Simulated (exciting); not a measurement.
# Hf (Im-3m) in exciting: reference runs, part 2 of 2

exciting sodium. The steps go on from the part before.

### Step 5. Equation of state, PBEsol, 22.58 Å³/atom (volume scaled by 0.96)

input.xml reads:

```xml
<input>
  <title>Hf</title>
  <structure speciespath="./" tshift="false">
    <crystal scale="1">
      <basevect>-3.364856008560 3.364856008560 3.364856008560</basevect>
      <basevect>3.364856008560 -3.364856008560 3.364856008560</basevect>
      <basevect>3.364856008560 3.364856008560 -3.364856008560</basevect>
    </crystal>
    <species speciesfile="Hf.xml" rmt="2.3">
      <atom coord="0.000000000000 0.000000000000 0.000000000000"/>
    </species>
  </structure>
  <groundstate do="fromscratch" ngridk="10 10 10" rgkmax="9" gmaxvr="14" lmaxapw="10" lmaxmat="10" lmaxvr="8" xctype="GGA_PBE_SOL" stype="Fermi Dirac" swidth="0.00183747" nempty="12" ValenceRelativity="iora*" epsengy="1e-05" epspot="1e-05" maxscl="60" outputlevel="normal"/>
</input>
```

Potentials or basis: all-electron LAPW+lo, shipped species files, valence relativity iora*.

Launch:

```sh
$ OMP_NUM_THREADS=1 exciting_smp
```

INFO.OUT:

```text
================================================================================
EXCITING SODIUM started
All units are atomic (Hartree, Bohr, etc.)
================================================================================

********************************************************************************
* Ground-state run starting from atomic densities                              *
********************************************************************************

++++++++++++++++++++++++++++++++++++++++++++++++++++++++++++++++++++++++++++++++
+ Starting initialization                                                      +
[... 431 lines left out ...]
++++++++++++++++++++++++++++++++++++++++++++++++++++++++++++++++++++++++++++++++
+ Self-consistent loop stopped                                                 +
++++++++++++++++++++++++++++++++++++++++++++++++++++++++++++++++++++++++++++++++
 STATE.OUT is written

********************************************************************************
* Groundstate module stopped                                                   *
********************************************************************************

--------------------------------------------------------------------------------
- CAUTION! Warnings have been written in file WARNING.OUT !                    -
--------------------------------------------------------------------------------
================================================================================
| EXCITING SODIUM stopped                                                      =
================================================================================
```

WARNINGS.OUT:

```text
Inversion symmetry is present. Consider using input%groundstate%solver%type = "inversionsymmetry"
```

What came out:

```yaml
Free_energy: -410709.0156 eV
Band_gap_on_the_k_mesh: none (metal or under the smearing width)
All_electrons_inside_the_program's_atomic_spheres: Hf 69.16 (radii Hf 2.3 bohr)
```

Caveat: the log's total energy holds no entropy term; the free energy is that total less TS from the occupations.

### Step 6. Equation of state, PBEsol, 23.05 Å³/atom (volume scaled by 0.98)

Changes to input.xml since step 5:

```diff
@@ -4,5 +4,5 @@
     <crystal scale="1">
-      <basevect>-3.364856008560 3.364856008560 3.364856008560</basevect>
-      <basevect>3.364856008560 -3.364856008560 3.364856008560</basevect>
-      <basevect>3.364856008560 3.364856008560 -3.364856008560</basevect>
+      <basevect>-3.388062645292 3.388062645292 3.388062645292</basevect>
+      <basevect>3.388062645292 -3.388062645292 3.388062645292</basevect>
+      <basevect>3.388062645292 3.388062645292 -3.388062645292</basevect>
     </crystal>
```

Potentials or basis: all-electron LAPW+lo, shipped species files, valence relativity iora*.

Launch:

```sh
$ OMP_NUM_THREADS=1 exciting_smp
```

Results (log left out):

* Free energy: -410708.9959 eV
* Band gap on the k mesh: none (metal or under the smearing width)
* All electrons inside the program's atomic spheres: Hf 69.14 (radii Hf 2.3 bohr)

Caveat: the log's total energy holds no entropy term; the free energy is that total less TS from the occupations.

### Step 7. Equation of state, PBEsol, 23.52 Å³/atom

Changes to input.xml since step 6:

```diff
@@ -4,5 +4,5 @@
     <crystal scale="1">
-      <basevect>-3.388062645292 3.388062645292 3.388062645292</basevect>
-      <basevect>3.388062645292 -3.388062645292 3.388062645292</basevect>
-      <basevect>3.388062645292 3.388062645292 -3.388062645292</basevect>
+      <basevect>-3.410955654950 3.410955654950 3.410955654950</basevect>
+      <basevect>3.410955654950 -3.410955654950 3.410955654950</basevect>
+      <basevect>3.410955654950 3.410955654950 -3.410955654950</basevect>
     </crystal>
```

Launch:

```sh
$ OMP_NUM_THREADS=1 exciting_smp
```

The run converged. Its results:

| Item | Value |
| --- | --- |
| Free energy | -410708.9717 eV |
| Band gap on the k mesh | none (metal or under the smearing width) |
| All electrons inside the program's atomic spheres | Hf 69.12 (radii Hf 2.3 bohr) |

Caveat: the log's total energy holds no entropy term; the free energy is that total less TS from the occupations.

### Step 8. Equation of state, PBEsol, 23.99 Å³/atom (volume scaled by 1.02)

Changes to input.xml since step 7:

```diff
@@ -4,5 +4,5 @@
     <crystal scale="1">
-      <basevect>-3.410955654950 3.410955654950 3.410955654950</basevect>
-      <basevect>3.410955654950 -3.410955654950 3.410955654950</basevect>
-      <basevect>3.410955654950 3.410955654950 -3.410955654950</basevect>
+      <basevect>-3.433545423658 3.433545423658 3.433545423658</basevect>
+      <basevect>3.433545423658 -3.433545423658 3.433545423658</basevect>
+      <basevect>3.433545423658 3.433545423658 -3.433545423658</basevect>
     </crystal>
```

Launch:

```sh
$ OMP_NUM_THREADS=1 exciting_smp
```

It converged, with:

- Free energy: -410708.9427 eV
- Band gap on the k mesh: none (metal or under the smearing width)
- All electrons inside the program's atomic spheres: Hf 69.10 (radii Hf 2.3 bohr)

Caveat: the log's total energy holds no entropy term; the free energy is that total less TS from the occupations.

### Step 9. Equation of state, PBEsol, 24.46 Å³/atom (volume scaled by 1.04)

Changes to input.xml since step 8:

```diff
@@ -4,5 +4,5 @@
     <crystal scale="1">
-      <basevect>-3.433545423658 3.433545423658 3.433545423658</basevect>
-      <basevect>3.433545423658 -3.433545423658 3.433545423658</basevect>
-      <basevect>3.433545423658 3.433545423658 -3.433545423658</basevect>
+      <basevect>-3.455841797834 3.455841797834 3.455841797834</basevect>
+      <basevect>3.455841797834 -3.455841797834 3.455841797834</basevect>
+      <basevect>3.455841797834 3.455841797834 -3.455841797834</basevect>
     </crystal>
```

Potentials or basis: all-electron LAPW+lo, shipped species files, valence relativity iora*.

Launch:

```sh
$ OMP_NUM_THREADS=1 exciting_smp
```

It converged, with:

| Property | Result |
| --- | --- |
| Free energy | -410708.9096 eV |
| Band gap on the k mesh | none (metal or under the smearing width) |
| All electrons inside the program's atomic spheres | Hf 69.08 (radii Hf 2.3 bohr) |

Caveat: the log's total energy holds no entropy term; the free energy is that total less TS from the occupations.

### Step 10. Equation of state, PBEsol, 24.93 Å³/atom (volume scaled by 1.06)

Changes to input.xml since step 9:

```diff
@@ -4,5 +4,5 @@
     <crystal scale="1">
-      <basevect>-3.455841797834 3.455841797834 3.455841797834</basevect>
-      <basevect>3.455841797834 -3.455841797834 3.455841797834</basevect>
-      <basevect>3.455841797834 3.455841797834 -3.455841797834</basevect>
+      <basevect>-3.477854122553 3.477854122553 3.477854122553</basevect>
+      <basevect>3.477854122553 -3.477854122553 3.477854122553</basevect>
+      <basevect>3.477854122553 3.477854122553 -3.477854122553</basevect>
     </crystal>
```

Launch:

```sh
$ OMP_NUM_THREADS=1 exciting_smp
```

It converged, with:

```
Free energy                                       : -410708.8734 eV
Band gap on the k mesh                            : none (metal or under the smearing width)
All electrons inside the program's atomic spheres : Hf 69.07 (radii Hf 2.3 bohr)
```

Caveat: the log's total energy holds no entropy term; the free energy is that total less TS from the occupations.

### Step 11. Equation of state, PBEsol

Potentials or basis: all-electron LAPW+lo, shipped species files, valence relativity iora*.

No new run: the results of the series are fitted here.

What came out:

```yaml
Equilibrium_volume: outside the volumes run
```

Energy against volume, from the lowest point:
| volume (Å³/atom) | energy (meV/atom) |
| --- | --- |
| 22.112 | 0.00 |
| 22.582 | 13.81 |
| 23.052 | 33.46 |
| 23.523 | 57.72 |
| 23.993 | 86.74 |
| 24.464 | 119.77 |
| 24.934 | 155.98 |

Caveat: the minimum lies near or beyond the end of the volumes run. Spin-orbit coupling is left out, which matters for the levels of Hf.

### Step 12. Overview

| task | cell | epsengy | epspot | maxscl | gap on the mesh (eV) |
| --- | --- | --- | --- | --- | --- |
| single point | as given | 1e-05 Ha | 1e-05 Ha | 60 | none |
| single point | cell strained at random at fixed volume | 1e-05 Ha | 1e-05 Ha | 60 | none |
| equation of state | as given | - | - | - | - |

Alike in all rows: level PBEsol; potentials or basis all-electron LAPW+lo, shipped species files, valence relativity iora*; no spin polarisation; k mesh 10 × 10 × 10; smearing fermi-dirac 0.05 eV; rgkmax 9.

Caveats: the free energy is that total less TS from the occupations (some runs); the minimum lies near or beyond the end of the volumes run (some runs).

Compare energies only between runs with the same functional and basis.
